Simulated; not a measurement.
Runs of the program on CrAgO2. It takes space group R-3m (No. 166, trigonal). The conventional cell has a = 2.985 Å, b = 2.985 Å, c = 18.510 Å, α = 90.00°, β = 90.00°, γ = 120.00°. Around Ag (site symmetry -3m) lie 2 O at 2.07 Å. Cr (site symmetry -3m) has 6 O at 2.00 Å as nearest neighbours. O (site symmetry 3m) is surrounded by 3 Cr at 2.00 Å and 1 Ag at 2.07 Å.

```tsv
task	level	cutoff (eV)	points for each segment of the path	gap on the mesh (eV)	pressure (GPa)	moment (μB)	V0 of scaled cells (Å³/atom)	B0 (GPa)	largest force (eV/Å)
equation of state	PBEsol	420	-	-	-	-	11.67	181	-
band structure	PBEsol	420	14	0.50	(a)	3.00	-	-	0.67
equation of state	r2SCAN	500	-	-	-	-	11.92	177	-
equation of state	LDA	420	-	-	-	-	11.27	(d)	-
band structure	r2SCAN	500	14	1.43	0.3	3.00	-	-	(c)
band structure	LDA	420	14	0.34	(b)	3.00	-	-	0.77
```

Alike in all rows: potentials or basis built-in PAW; spin collinear, ferromagnetic start; cell as given; k mesh 10 × 10 × 10; smearing fermi-dirac 0.05 eV.

Question: Fill in the values left out.

Answer: (a) -3.4; (b) -9.7; (c) 0.57; (d) 202.

Caveats: the cell was scaled at fixed shape and fractional positions, which overstates the stiffness of a crystal with free parameters, most of all of layers and chains (some runs); a cell with one magnetic atom can't hold antiferromagnetic order, which such compounds often take (some runs); the PAW data sets come from PBE, with cores solved anew for the run's functional, which leaves a small shift of forces and pressure (some runs); the magnetic or orbital state may not be the lowest (some runs); the PAW data sets were made with another functional, which shifts forces and pressure a little (some runs).

A k mesh can miss the band edges, and the runs leave out spin-orbit coupling on Ag.

Wall time of the runs with 4 atoms in the input: PBEsol band structure, 13 s; LDA band structure, 15 s; r2SCAN band structure, 31 s; LDA equation of state, 66 s; PBEsol equation of state, 69 s; r2SCAN equation of state, 2.2 min. They ran on 2 threads of AMD EPYC 7R43 (Zen 3). This isn't a like-for-like benchmark. The hosts were shared with other jobs. The program was a development build.
